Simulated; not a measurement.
## NbP: the effect of functional

NbP:

```
CELL_PARAMETERS angstrom
-1.67492 1.67492 5.74011
1.67492 -1.67492 5.74011
1.67492 1.67492 -5.74011
ATOMIC_POSITIONS crystal
Nb 0.24988 0.74988 0.50000
Nb 0.49988 0.49988 0.00000
P 0.83275 0.33275 0.50000
P 0.08275 0.08275 0.00000
```

The cell is a database's computed one.

Alike in all runs:

| Property | Result |
| --- | --- |
| Program | unnamed code |
| Task | band structure |
| Potentials or basis | all-electron LAPW, scalar-relativistic |
| Cutoff | 207 eV (chosen from the basis error) |
| Basis error allowed | 0.002 eV/atom |
| k mesh | 11 × 11 × 11 |
| Occupations | fermi-dirac, width 0.05 eV |
| Spin | no spin polarisation |

```tsv
functional	pressure (GPa)
PBEsol	-6.4
LDA	?
r2SCAN	-1.7
```

What does the run with functional LDA give?

Pressure -9.3 GPa.

Runs at the PBE level aren't shown here.

Timing: 3 timed runs behind this (inputs of 4 atoms) took 71 to 74 s of wall time each, on 2 threads of Arm Neoverse V2. The hosts were shared with other jobs. The program was a development build.
